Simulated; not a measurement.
# Nb2O5 (C2/m): settings compared

One crystal, Nb2O5, is run at these levels: BLYP, PBE, RPBE+D4, BLYP+D4; tasks: relaxation of cell and atoms, single point.

All numbers are computed with an electronic-structure code; they aren't measurements. Logs are shortened: lines on timing, memory, paths and dates and some standing lists are left out, and cuts for length are marked.

## Step 1: The structure

Symmetry: C2/m, No. 12, monoclinic system. Conventional cell: a = 13.007 Å, b = 3.859 Å, c = 4.019 Å, α = 90.00°, β = 90.84°, γ = 90.00°. Nb (site symmetry m) has 4 O at 1.80 to 2.01 Å as nearest neighbours. Around O (site symmetry m) lie 3 Nb at 2.01 to 2.21 Å. O (site symmetry 2/m) has 2 Nb at 1.92 Å as nearest neighbours. O (site symmetry m) is surrounded by 1 Nb at 1.80 Å.

The cell comes from a database or a generator and needn't be the stable form of this composition.

## Step 2: Relaxation of cell and atoms, BLYP

Contents of input.yaml:

```yaml
crystal:
  lattice:
    - [6.50374274, -1.9294121456, 0.0]
    - [6.50374274, 1.9294121456, 0.0]
    - [-0.0588419204, 0.0, 4.0181868313]
  atoms:
    - { symbol: Nb, position: [0.14652102, 0.14652102, 0.06806072] }
    - { symbol: Nb, position: [0.85347898, 0.85347898, 0.93193928] }
    - { symbol: O, position: [0.31489838, 0.31489838, 0.99456797] }
    - { symbol: O, position: [0.68510162, 0.68510162, 0.00543203] }
    - { symbol: O, position: [0.0, 0.0, 0.0] }
    - { symbol: O, position: [0.149038, 0.149038, 0.51562655] }
    - { symbol: O, position: [0.850962, 0.850962, 0.48437345] }
hamiltonian:
  xc: blyp
  pseudopotentials: { kind: paw }
kpoints:
  mp_grid: { grid: [5, 5, 5] }
scf:
  occupations: { method: fermi_dirac, width: 0.05 }
output:
  forces: true
  stress: true
  eigenvalues: true
  write_density: true
  write_potential: true
  elf: true
  volumetric_format: npy
relax:
  f_tol: 0.01
  max_steps: 40
  cell: { stress_tol: 0.05 }
```

Potentials or basis: built-in PAW.

Started as:

```sh
$ dft run input.yaml --threads 4 --pin off --max-ram 11264MiB --backend cpu --events-out ev --progress --plain --runs-dir out
```

The program printed:

```text
Warning: RAYON_NUM_THREADS=4 ignored (pool sized by the plan → 4); use --threads N
Engine: dft, aarch64-unknown-linux-gnu
Pseudopotentials: kind: paw
Pseudopotential: Nb, paw, valence charge 13, recommended cutoff 420 eV (normal), Nb.paw
Pseudopotential: O, paw, valence charge 6, recommended cutoff 420 eV (normal), O.paw
Functional definition: BLYP
  parameter beta = 0.0042
  parameter a = 0.04918
  parameter b = 0.132
  parameter c = 0.2533
  parameter d = 0.349
  exchange = b88_x(beta = beta)
  correlation = lyp_c(a = a, b = b, c = c, d = d)
Crystal: 7 atoms, lattice volume = 100.844 Å³
Basis set: ecut = 420 eV, 1981 PW (Γ), exchange–correlation on 96×96×54 points (8 copies of the dense FFT grid, shifted against one another)
Bands: 35, of which v1, the nominal top of the filled ones, is band 28 counted from 1 (27 counted from 0)
Symmetry: 4 space group operations
Space group: C2/m (ITA 12), of the structure as read, at distance tolerance 4.7e-5 Å
k-points: 39 of 125
Non-local potential: Nb, projectors of the file, l = 0: 3, l = 1: 2, l = 2: 2, l = 3: 1
Non-local potential: O, projectors of the file, l = 0: 2, l = 1: 2, l = 2: 1
PAW form: soft (Blöchl's): semilocal exchange-correlation on the pseudo side does not see the compensation charge
PAW frozen core: Nb, regenerated for the run's functional, and the local potential with it (the file was generated under x = pbe(κ = 0.804, μ = 0.2195149727645171), c = pbe(β = 0.06672455060314922))
PAW frozen core: O, regenerated for the run's functional, and the local potential with it (the file was generated under x = pbe(κ = 0.804, μ = 0.2195149727645171), c = pbe(β = 0.06672455060314922))
PAW one-centre angular grid: Nb, 590 points (default); XC on 64 Gauss nodes
PAW one-centre angular grid: O, 110 points (default); XC on 64 Gauss nodes
Initial density: superposition of atomic densities (neutral atoms: chi_scale 0, normalization atom), corrected by the library's trained network
Initial wavefunctions: pseudopotential atomic-orbital guess
Functional: x = b88, c = lyp
SCF iter   1: F=—  HF=-11984.547580 eV  |F-HF|=—  |Δ(HF+E_count)|=         —  Δρ=1.90e-2  dr2=2.72e-1  ethr=1.77e-3  ⟨swp⟩=6.2  Hψ=5522  notcnv=0
preconditioner: auto → Resta (q_TF=auto, 2.474 Å⁻¹)  ε∞=5.9  [insulator: Δε(μ)=2.570 eV  Ē_g=10.589 eV  σ=0.050 eV  W_gap=1.00  n_scr=28 (ndim 8)  ℏωp=23.4 eV  f_vac=0.167  D(μ)=0.00/eV (n_scr^D=0)  ε∞_Penn≈5.9]
SCF iter   2: F=—  HF=-11984.495067 eV  |F-HF|=—  |Δ(HF+E_count)|=   5.25e-2  Δρ=6.86e-3  dr2=4.79e-2  ethr=4.85e-4  ⟨swp⟩=2.0  Hψ=2571  notcnv=0  defer=51
SCF iter   3: F=—  HF=-11984.486481 eV  |F-HF|=—  |Δ(HF+E_count)|=   8.59e-3  Δρ=1.92e-3  dr2=2.15e-3  ethr=8.55e-5  ⟨swp⟩=2.0  Hψ=2121  notcnv=0  defer=51
SCF iter   4: F=—  HF=-11984.486518 eV  |F-HF|=—  |Δ(HF+E_count)|=   3.74e-5  Δρ=8.89e-4  dr2=6.42e-4  ethr=3.84e-6  ⟨swp⟩=2.0  Hψ=2328  notcnv=0  defer=51
SCF iter   5: F=—  HF=-11984.486481 eV  |F-HF|=—  |Δ(HF+E_count)|=   3.69e-5  Δρ=2.37e-4  dr2=8.72e-5  ethr=1.15e-6  ⟨swp⟩=2.0  Hψ=1901  notcnv=0  defer=51
SCF iter   6: F=—  HF=-11984.486900 eV  |F-HF|=—  |Δ(HF+E_count)|=   4.18e-4  Δρ=1.26e-4  dr2=2.11e-5  ethr=1.56e-7  ⟨swp⟩=2.0  Hψ=2043  notcnv=0  defer=51
SCF iter   7: F=—  HF=-11984.486897 eV  |F-HF|=—  |Δ(HF+E_count)|=   2.69e-6  Δρ=4.92e-5  dr2=2.84e-6  ethr=3.76e-8  ⟨swp⟩=2.0  Hψ=1987  notcnv=0  defer=51
SCF iter   8: F=—  HF=-11984.486897 eV  |F-HF|=—  |Δ(HF+E_count)|=   3.30e-8  Δρ=1.38e-5  dr2=3.78e-7  ethr=5.07e-9  ⟨swp⟩=2.2  Hψ=1935  notcnv=0  defer=51
SCF iter   9: F=-11984.486897 eV  HF=-11984.486897 eV  |F-HF|=2.00e-11  |Δ(HF+E_count)|=   1.57e-8  Δρ=4.40e-6  dr2=2.97e-8  ethr=1.79e-10  ⟨swp⟩=13.4  Hψ=8978  notcnv=0
SCF 1 converged in 9 iterations: F = -11984.486897 eV  dr2 = 2.97e-8
relax step   1: F+E_penalty+E_count = -11984.48689707 eV  Δ(F+E_penalty+E_count) = +0.000e0 eV  max|allowed force component| = 2.401e-1 eV/Å  Δτ_max = 0.0000 Å  P = +2.320 GPa  Ω = 100.844 Å³  (9 SCF iters, dr2 threshold 1.00e-7 eV, accepted)
Crystal: 7 atoms, lattice volume = 102.871 Å³
Basis set: ecut = 420 eV, 2017 PW (Γ), exchange–correlation on 96×96×54 points (8 copies of the dense FFT grid, shifted against one another)
[... 80 lines left out ...]
SCF 8 converged in 5 iterations: F = -11984.512408 eV  dr2 = 9.24e-8
relax step   8: F+E_penalty+E_count = -11984.51240835 eV  Δ(F+E_penalty+E_count) = +5.009e-4 eV  max|allowed force component| = 9.009e-4 eV/Å  Δτ_max = 0.0010 Å  P = +0.004 GPa  Ω = 103.005 Å³  energy of the carried Pulay correction = -5.885e-4 eV  (5 SCF iters, dr2 threshold 1.50e-7 eV, accepted)
iter 1 solved again at ethr=4.38e-8 eV; its pass at ethr=3.10e-3 eV (dr2=2.45e-5 eV) is discarded
SCF iter   1: F=—  HF=-11984.513178 eV  |F-HF|=—  |Δ(HF+E_count)|=         —  Δρ=5.04e-5  dr2=2.08e-7  ethr=4.38e-8  ⟨swp⟩=4.0  Hψ=9753  notcnv=0
preconditioner: auto → Resta (q_TF=auto, 2.465 Å⁻¹)  ε∞=6.0  [insulator: Δε(μ)=2.448 eV  Ē_g=10.387 eV  σ=0.050 eV  W_gap=1.00  n_scr=28 (ndim 8)  ℏωp=23.1 eV  f_vac=0.169  D(μ)=0.00/eV (n_scr^D=0)  ε∞_Penn≈6.0]
SCF iter   2: F=—  HF=-11984.513092 eV  |F-HF|=—  |Δ(HF+E_count)|=   8.54e-5  Δρ=2.50e-5  dr2=9.12e-8  ethr=3.71e-10  ⟨swp⟩=3.1  Hψ=2809  notcnv=0
SCF iter   3: F=—  HF=-11984.513119 eV  |F-HF|=—  |Δ(HF+E_count)|=   2.69e-5  Δρ=1.13e-5  dr2=3.23e-8  ethr=1.63e-10  ⟨swp⟩=2.0  Hψ=1908  notcnv=0
SCF iter   4: F=—  HF=-11984.513125 eV  |F-HF|=—  |Δ(HF+E_count)|=   6.07e-6  Δρ=2.63e-6  dr2=1.05e-8  ethr=5.77e-11  ⟨swp⟩=2.0  Hψ=1960  notcnv=0
SCF iter   5: F=—  HF=-11984.513125 eV  |F-HF|=—  |Δ(HF+E_count)|=   1.51e-7  Δρ=2.30e-6  dr2=3.53e-9  ethr=1.87e-11  ⟨swp⟩=2.0  Hψ=2029  notcnv=0
SCF iter   6: F=—  HF=-11984.513125 eV  |F-HF|=—  |Δ(HF+E_count)|=   1.36e-7  Δρ=9.74e-7  dr2=8.20e-10  ethr=6.30e-12  ⟨swp⟩=2.0  Hψ=1950  notcnv=0
SCF iter   7: F=-11984.513125 eV  HF=-11984.513125 eV  |F-HF|=4.29e-10  |Δ(HF+E_count)|=   1.72e-8  Δρ=1.73e-7  dr2=2.40e-11  ethr=1.00e-12  ⟨swp⟩=5.0  Hψ=7132  notcnv=0
SCF 9 converged in 7 iterations: F = -11984.513125 eV  dr2 = 2.40e-11
relax step   9: F+E_penalty+E_count = -11984.51312532 eV  Δ(F+E_penalty+E_count) = -7.170e-4 eV  max|allowed force component| = 8.459e-4 eV/Å  Δτ_max = 0.0000 Å  P = +0.009 GPa  Ω = 103.005 Å³  stress off target by 1.33e-2 GPa  SCF on the basis re-selected at this cell (its energy is not comparable with the rows above)  (7 SCF iters)
basis re-selected at this cell: Δ(F+E_penalty+E_count) = -7.170e-4 eV, ΔP = +0.005 GPa vs the last step (what re-selecting the basis moved, of the pressure what is left beyond the Pulay correction that the steps carried, after the strain that the cell walked since its last selection, with what the two solves' SCF thresholds leave and, on support functions, any second-order correction that the steps lacked; it is no measure of the basis error at this ecutwfc). This SCF's stress stands 1.33e-2 GPa from its target on what of the cell is left free (relax.cell.stress_tol is 5.00e-2 GPa) and its largest allowed force component is 8.46e-4 eV/Å (relax.f_tol is 1.00e-2 eV/Å): within both
SCF converged after 7 iterations
Free energy (F): -11984.513125 eV
Harris-Foulkes:  -11984.513125 eV  (|F-HF|=4.29e-10)
Internal energy: -11984.513125 eV  (E = F + TS)
E sigma→0 (E₀):  -11984.513125 eV
Fermi energy:    7.165057 eV
--- Per-component energies (eV) ---
  E_band       = -497.191587
  E_kinetic    = 1656.607954
  E_local      = -4797.690239  (includes V_loc(G=0)·N_el)
  E_nonlocal   = 473.464495
  E_hartree    = 1720.980818
  E_xc         = -708.778236
  E_vxc        = -879.747318  (∫ρ·V_xc dr)
  E_paw        = -6979.911930  (= ΣΔE_a)
  E_vpaw       = -391.800623  (= ΣTr[D̂ρ^β])
  E_aug_tail   = 0.012486  (compensation charges beyond the density's cutoff)
  E_ewald      = -3349.385852
  E_core_change = 0.187379  (= ΣΔE_core)
  E_smearing   = -0.000000  (= −TS)
  E_closure    = 0.000000  (closes the sum)
  Σ components = -11984.513125   (vs F -11984.513125, Δ=0.00e0)
--- Forces (eV/Å), atoms counted from 1 ---
  atom   1  Nb     0.00024776     0.00000000     0.00084592
  atom   2  Nb    -0.00024776    -0.00000000    -0.00084592
  atom   3  O     -0.00015963    -0.00000000    -0.00009853
  atom   4  O      0.00015963     0.00000000     0.00009853
  atom   5  O      0.00000000     0.00000000     0.00000000
  atom   6  O     -0.00058003    -0.00000000    -0.00080718
  atom   7  O      0.00058003     0.00000000     0.00080718
  max |Σ_I F_I| component: 1.08e-19 eV/Å
--- Stress (GPa, compression-positive) ---
        0.010576       0.000000      -0.001879
        0.000000       0.003781       0.000000
       -0.001879       0.000000       0.011990
  P = ⅓ Tr σ = 0.0088 GPa (0.088 kbar)
--- Band table (eV; the first three rows and the last of 39) ---
  k-point 0: bands = ["-48.9161", "-48.8990", "-25.1858", "-25.0375", "-25.0273", "-24.9629", "-24.9190", "-24.9084", "-11.4808", "-10.9034", "-10.3605", "-10.2386", "-10.1919", "1.6931", "1.7289", "1.7498", "3.2909", "3.3429", "3.7857", "4.0213", "4.1418", "4.3225", "4.5711", "4.5918", "4.7921", "4.9490", "5.1072", "5.1978", "8.5220", "8.9056", "9.1202", "10.2960", "10.4656", "11.0754", "11.3666"]
  k-point 1: bands = ["-48.9156", "-48.8985", "-25.1844", "-25.0718", "-25.0600", "-24.9616", "-24.9185", "-24.9073", "-11.4488", "-10.8925", "-10.3487", "-9.9820", "-9.9002", "1.6094", "1.7309", "1.7337", "2.6184", "2.9452", "3.2775", "3.4233", "3.8811", "4.0666", "4.3829", "4.4937", "4.6746", "4.7701", "4.8414", "5.3119", "8.9713", "9.4804", "9.7186", "10.5803", "10.6430", "11.1017", "11.8937"]
  k-point 2: bands = ["-48.9148", "-48.8977", "-25.1826", "-25.1267", "-25.1119", "-24.9596", "-24.9174", "-24.9055", "-11.4108", "-10.8797", "-10.3401", "-9.4875", "-9.3732", "1.1620", "1.5718", "1.6960", "1.7749", "1.8743", "2.2905", "3.1745", "3.5418", "3.9934", "4.0385", "4.1248", "4.3923", "4.8042", "4.8467", "5.7557", "9.4496", "10.3180", "10.6110", "11.1115", "11.2306", "11.2319", "12.4506"]
  k-point 38: bands = ["-48.9104", "-48.8998", "-25.1294", "-25.1292", "-25.0746", "-25.0559", "-24.9795", "-24.9315", "-11.0135", "-10.7304", "-10.3804", "-9.4557", "-9.3878", "0.9499", "1.0075", "1.4802", "1.5872", "2.3337", "2.5269", "2.7038", "3.4815", "3.5595", "3.8194", "4.1721", "4.3591", "5.3206", "5.4362", "5.7831", "8.9567", "10.0749", "10.3861", "10.7127", "10.8804", "11.3304", "11.6203"]
--- Relaxed structure (7 steps of the walk, 7 accepted, 2 SCFs on fresh bases) ---
  F+E_penalty+E_count = -11984.51312532 eV   max|allowed force component| = 8.459e-4 eV/Å   (the final SCF, on the basis selected at the relaxed cell)
  cell:  # Å, volume = 103.0051 Å³
    - [6.55834431481814, -1.9346622201054904, 0.016821538114500607]
    - [6.55834431481814, 1.9346622201054904, 0.016821538114500607]
    - [-0.04894312458527905, 0.0, 4.05897152377571]
  atoms:
    - { symbol: Nb, position: [0.14552944414124022, 0.14552944414124022, 0.06596424077463463] }
    - { symbol: Nb, position: [0.8544705558587598, 0.8544705558587598, 0.9340357592253656] }
    - { symbol: O, position: [0.31543317972079665, 0.31543317972079665, 0.996467983083251] }
    - { symbol: O, position: [0.6845668202792036, 0.6845668202792036, 0.0035320169167492033] }
    - { symbol: O, position: [-3.602021083398793e-20, -3.602021083398793e-20, 6.57695350262848e-20] }
    - { symbol: O, position: [0.14679372410124347, 0.14679372410124347, 0.5064539534599629] }
    - { symbol: O, position: [0.8532062758987566, 0.8532062758987566, 0.493546046540037] }
```

It took 25 s on 4 threads of Arm Neoverse V1, shared host; peak memory 0.5 GiB.

Results:

| Property | Result |
| --- | --- |
| Free energy | -11984.5131 eV |
| Relaxed volume | 14.72 Å³/atom |
| Relaxed cell | a = 6.838 Å, b = 6.838 Å, c = 4.059 Å, α = 90.52°, β = 90.52°, γ = 32.87° |
| Space group after relaxing (to 0.05 Å) | C2/m (No. 12) |
| Energy gained by relaxing | 3.7 meV/atom |
| Ionic steps | 9 |
| Pressure after relaxing | 0.0 GPa |
| Band gap on the k mesh | 2.45 eV, indirect (least direct gap 2.91 eV) |

Step by step:
| step | energy change (eV) | largest force (eV/Å) | volume (Å³) |
| --- | --- | --- | --- |
| 1 | 0.0000 | 0.2532 | 100.84 |
| 2 | -0.0135 | 0.1946 | 102.87 |
| 3 | -0.0158 | 0.1180 | 102.70 |
| 4 | -0.0170 | 0.0428 | 102.65 |
| 5 | -0.0164 | 0.0213 | 102.91 |
| 6 | -0.0166 | 0.0093 | 102.87 |
| 7 | -0.0260 | 0.0099 | 102.87 |
| 8 | -0.0255 | 0.0011 | 103.01 |
| 9 | -0.0262 | 0.0010 | 103.01 |

Final structure:
```yaml
crystal:
  lattice:
    - [6.55834, -1.93466, 0.01682]
    - [6.55834, 1.93466, 0.01682]
    - [-0.04894, 0.00000, 4.05897]
  atoms:
    - { symbol: Nb, position: [0.14553, 0.14553, 0.06596] }
    - { symbol: Nb, position: [0.85447, 0.85447, 0.93404] }
    - { symbol: O, position: [0.31543, 0.31543, 0.99647] }
    - { symbol: O, position: [0.68457, 0.68457, 0.00353] }
    - { symbol: O, position: [0.00000, 0.00000, 0.00000] }
    - { symbol: O, position: [0.14679, 0.14679, 0.50645] }
    - { symbol: O, position: [0.85321, 0.85321, 0.49355] }
```

Caveat: odd divisions of the mesh miss points on the zone boundary, where band edges often lie, so the gap on the mesh can be too wide; the plane-wave basis is chosen anew once the cell has moved, so the energies of steps on either side of that aren't comparable; the pressure holds a Pulay correction of +0.7 GPa for the finite cutoff; the PAW data sets come from PBE, with cores solved anew for the run's functional, which leaves a small shift of forces and pressure. A k mesh can miss the band edges.

## Step 3: Single point, PBE

input.yaml: that of step 2 with these lines changed.

```diff
@@ -14,8 +14,8 @@
 hamiltonian:
-  xc: blyp
+  xc: pbe
   pseudopotentials: { kind: paw }
 kpoints:
-  mp_grid: { grid: [5, 5, 5] }
+  mp_grid: { grid: [7, 7, 7] }
 scf:
-  occupations: { method: fermi_dirac, width: 0.05 }
+  occupations: { method: gaussian, width: 0.011 }
 output:
@@ -28,5 +28 @@
   volumetric_format: npy
-relax:
-  f_tol: 0.01
-  max_steps: 40
-  cell: { stress_tol: 0.05 }
```

Potentials or basis: built-in PAW.

Started as:

```sh
$ dft run input.yaml --threads 4 --pin off --max-ram 11264MiB --backend cpu --events-out ev --progress --plain --runs-dir out
```

It took 7.1 s on 4 threads of Arm Neoverse V1, shared host; peak memory 0.58 GiB.

The run converged. Its results:

* Free energy: -11948.0215 eV
* Pressure: -2.1 GPa
* Largest force: 0.527 eV/Å
* Band gap on the k mesh: 2.27 eV, indirect (least direct gap 2.85 eV)

Forces in eV/Å, atoms in the order of the input:
```
Nb  -0.079  0.000  0.326
Nb   0.079  0.000 -0.326
O    0.073  0.000 -0.044
O   -0.073  0.000  0.044
O    0.000  0.000  0.000
O   -0.062  0.000 -0.524
O    0.062  0.000  0.524
```

Stress tensor (GPa, compression positive):
```
-1.76  0.00  0.02
 0.00 -1.56  0.00
 0.02  0.00 -3.05
```

Levels at points of the mesh, in eV from the valence-band top:
| k point | band 26 | band 27 | band 28 | band 29 | band 30 | band 31 |
| --- | --- | --- | --- | --- | --- | --- |
| (0.00, 0.00, 0.00) | -0.99 | -0.85 | -0.68 | 2.49 | 2.82 | 3.11 |

Caveat: odd divisions of the mesh miss points on the zone boundary, where band edges often lie, so the gap on the mesh can be too wide; the pressure holds a Pulay correction of +0.6 GPa for the finite cutoff.

(Continued in part 2 of 2.)
